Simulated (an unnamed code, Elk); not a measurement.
CuI by two all-electron programs

```
Cu I
1.0
     3.73317   -3.71109    0.00000
     3.73317    3.71109    0.00000
     0.00000    0.00000    4.30700
Cu I
2 2
Direct
  0.42044 0.57956 0.75000
  0.57956 0.42044 0.25000
  0.77004 0.22996 0.75000
  0.22996 0.77004 0.25000
```

Atom numbers follow the list: Cu1, Cu2, I3, I4.

Structure from Materials Project entry mp-1007922 (possibly hypothetical), not relaxed further.

No spin–orbit coupling, which matters for the heavy atoms here.

Methods: DFT, PBE, all-electron LAPW, scalar-relativistic (unnamed code); DFT, PBE, all-electron APW+lo, Dirac cores, scalar-relativistic bands (Elk 11.2.3 with local patches).

For LAPW: a Γ-centred 5×5×6 k mesh, Fermi–Dirac smearing of 0.02 eV, basis error target 0.5 meV/atom, no spin polarisation. Elk uses a Γ-centred 5×5×7 k mesh, Fermi–Dirac smearing of 0.0136 eV, R·Kmax = 8 on the mean sphere radius, lmax = 10.

Levels are in eV from the valence-band top of each run, named by the unnamed code's filling and matched by band index.

```json
{"quantity": "band gap (eV)", "unnamed code": "1.019", "Elk": "1.009", "difference": "-0.010"}
{"quantity": "third level below zero at B0 (-0.497, 0.497, 0.500)", "unnamed code": "-1.776", "Elk": "-1.781", "difference": "-0.005"}
{"quantity": "highest filled level at B0 (-0.497, 0.497, 0.500)", "unnamed code": "-1.618", "Elk": "-1.612", "difference": "+0.006"}
{"quantity": "lowest empty level at B0 (-0.497, 0.497, 0.500)", "unnamed code": "3.969", "Elk": "3.958", "difference": "-0.011"}
{"quantity": "third empty level at B0 (-0.497, 0.497, 0.500)", "unnamed code": "4.539", "Elk": "4.538", "difference": "-0.001"}
{"quantity": "third level below zero at Y (0.500, 0.500, 0.000)", "unnamed code": "-1.083", "Elk": "-1.072", "difference": "+0.011"}
{"quantity": "highest filled level at Y (0.500, 0.500, 0.000)", "unnamed code": "-0.199", "Elk": "-0.200", "difference": "-0.001"}
{"quantity": "lowest empty level at Y (0.500, 0.500, 0.000)", "unnamed code": "1.644", "Elk": "1.626", "difference": "-0.018"}
{"quantity": "third empty level at Y (0.500, 0.500, 0.000)", "unnamed code": "4.256", "Elk": "4.250", "difference": "-0.006"}
{"quantity": "third level below zero at F0 (0.497, 0.503, 0.000)", "unnamed code": "-1.083", "Elk": "-1.072", "difference": "+0.011"}
{"quantity": "highest filled level at F0 (0.497, 0.503, 0.000)", "unnamed code": "-0.199", "Elk": "-0.200", "difference": "-0.001"}
{"quantity": "lowest empty level at F0 (0.497, 0.503, 0.000)", "unnamed code": "1.644", "Elk": "1.626", "difference": "-0.018"}
{"quantity": "third empty level at F0 (0.497, 0.503, 0.000)", "unnamed code": "4.256", "Elk": "4.251", "difference": "-0.005"}
```

Question: How closely do the listed levels (all under 8 eV) agree, and where least?

Answer: On average within 8 meV; the largest difference is 18 meV, for the lowest empty level at Y (0.500, 0.500, 0.000). Mesh, smearing or basis can differ between the runs, so the differences give a measure of numerical error and don't rank the programs.

Wall times with 4 atoms in the input: unnamed code, 2.3 min, on one thread (processor not recorded). Time covers all that its run computed. The unnamed code was a development build.
